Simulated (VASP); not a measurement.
FeSb2:

```
Sb Fe
1.0
     5.82300    0.00000    0.00000
     0.00000    6.52300    0.00000
     0.00000    0.00000    3.19400
Sb Fe
4 2
Direct
  0.31180 0.14370 0.50000
  0.68820 0.85630 0.50000
  0.81180 0.35630 0.00000
  0.18820 0.64370 0.00000
  0.50000 0.50000 0.50000
  0.00000 0.00000 0.00000
```

Base run:

| Item | Value |
| --- | --- |
| Program | VASP 6.6.1 |
| Functional | PBEsol |
| Potentials or basis | VASP PAW PBE potentials, release 64 (Sb, Fe) |
| Cutoff | 520 eV |
| k mesh | 6 × 4 × 8 |
| Occupations | gaussian, width 0.02 eV |
| Spin | collinear spin, ferromagnetic start |
| Starting moments | [0.0, 0.0, 0.0, 0.0, 3.0, 3.0] μB |

Its results: net moment 1.10 μB per cell.

Q: The run is repeated on the same cell with these changes: functional from PBEsol to r2SCAN. What comes out?

A: Net moment 2.14 μB per cell; site moments Sb -0.09; Fe +1.44 μB.

Caveats: only a ferromagnetic start was run, and an antiferromagnetic order may lie lower in energy.

Wall-clock times with 6 atoms in the input: PBEsol band structure, 5.7 min; r2SCAN band structure, 17 min. They ran on 2 MPI ranks of AMD EPYC 9R45 (Zen 5). Launch command: `mpirun -np 2 vasp_std > vasp.out`. This isn't a like-for-like benchmark. The hosts were shared with other jobs, which can slow a run.
